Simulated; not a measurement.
Ta2O5:

```
Ta O
1.0
     3.67700    0.00000    0.00000
     0.00000    3.89700    0.00000
     0.00000    0.00000    6.21700
Ta O
2 5
Cartesian
  0.0000 0.0000 0.0000
  1.8385 0.0000 3.1085
  0.0000 1.9485 0.0000
  1.8385 0.0000 0.0000
  1.8385 1.9485 3.1085
  0.0000 0.0000 4.2338
  0.0000 0.0000 1.9832
```

```yaml
Program: an electronic-structure code
Task: relaxation of cell and atoms
Functional: revPBE
Dispersion: D3(BJ)
Potentials_or_basis: built-in PAW
Cutoff: "420 eV (not typed: the program's choice for these potentials)"
k_mesh: 7 × 7 × 5
Occupations: fermi-dirac, width 0.05 eV
Spin: no spin polarisation
```

At the start: volume 12.73 Å³/atom.

Task: Where does the relaxation end?

Result: It ends after 10 steps and the volume is 13.24 Å³/atom (+4.0 %); space group Pmmm (No. 47, to 0.05 Å).

The path:
```
step  energy change (eV)  largest force (eV/Å)  volume (Å³)
   1              0.0000                0.8573        89.09
   2             -0.1563                0.5069        92.51
   3             -0.1662                0.0011        92.39
   4             -0.1673                0.0028        92.41
   5             -0.1672                0.0006        92.43
   6             -0.1866                0.0009        92.43
   7             -0.1863                0.0033        92.64
   8             -0.1871                0.0032        92.64
   9             -0.1870                0.0001        92.66
  10             -0.1871                0.0001        92.66
```

Final structure:
```
Ta O
1.0
     3.68750    0.00000    0.00000
     0.00000    3.87506    0.00000
     0.00000    0.00000    6.48453
Ta O
2 5
Direct
  0.00000 0.00000 0.00000
  0.50000 0.00000 0.50000
  0.00000 0.50000 0.00000
  0.50000 0.00000 0.00000
  0.50000 0.50000 0.50000
  0.00000 0.00000 0.67953
  0.00000 0.00000 0.32047
```

Caveat: the plane-wave basis is chosen anew once the cell has moved, so the energies of steps on either side of that aren't comparable; the pressure holds a Pulay correction of +0.6 GPa for the finite cutoff; the PAW data sets come from PBE, with cores solved anew for the run's functional, which leaves a small shift of forces and pressure.

Time and hardware: the revPBE+D3(BJ) cell relaxation behind this (7 atoms in its input) took 24 s of wall time on 4 threads of Arm Neoverse V2, with a peak memory of 0.48 GiB. The command was `dft run input.yaml --threads 4 --pin off --max-ram 11264MiB --backend cpu --events-out ev --progress --plain --runs-dir out`. The host was shared with other jobs. The program was a development build.
